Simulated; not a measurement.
Runs of the program on LaN. It takes space group P4/nmm (No. 129, tetragonal). The conventional cell has a = 4.458 Å, b = 4.458 Å, c = 3.756 Å, α = 90.00°, β = 90.00°, γ = 90.00°. La (site symmetry 4mm) is surrounded by 4 N at 2.44 Å. N (site symmetry -4m2) has 4 La at 2.44 Å as nearest neighbours. The cell comes from a database or a generator and needn't be the stable form of this composition.

| potentials or basis | cutoff (eV) | basis error allowed | gap on the mesh (eV) | pressure (GPa) | largest force (eV/Å) |
| --- | --- | --- | --- | --- | --- |
| all-electron PAW datasets made for the crystal | 300 | - | 1.63 | -4.1 | 0.14 |
| all-electron LAPW, non-relativistic | 230 | 0.002 eV/atom | 1.60 | (a) | 0.09 |
| all-electron LAPW, inner shells corrected to Dirac's equation | 232 | 0.002 eV/atom | 1.63 | -4.1 | 0.14 |
| all-electron LAPW, scalar-relativistic | 232 | 0.002 eV/atom | 1.63 | -4.1 | 0.14 |

Alike in all rows: task band structure; level PBEsol; no spin polarisation; cell as given; k mesh 6 × 6 × 7; smearing fermi-dirac 0.05 eV.

Question: Estimate the missing entries.

Answer: (a) -4.3.

Caveats: spin-orbit coupling is left out, which moves the levels of the heavy elements; relativity is left out, which matters for the heavier elements (some runs).

A k mesh can miss the band edges, and the runs leave out spin-orbit coupling on La.

The runs don't all hold the same shells in valence.

Timing: 4 timed runs behind this (PBEsol band structure; inputs of 4 atoms) took 24 to 26 s of wall time each, on 4 threads of Intel Xeon at 2.5 GHz (Skylake/Cascade Lake). Launch command: `dft run input.yaml --threads 4 --pin off --max-ram 12288MiB --backend cpu --events-out ev --progress --plain --runs-dir out`. The hosts were shared with other jobs. The program was a development build.
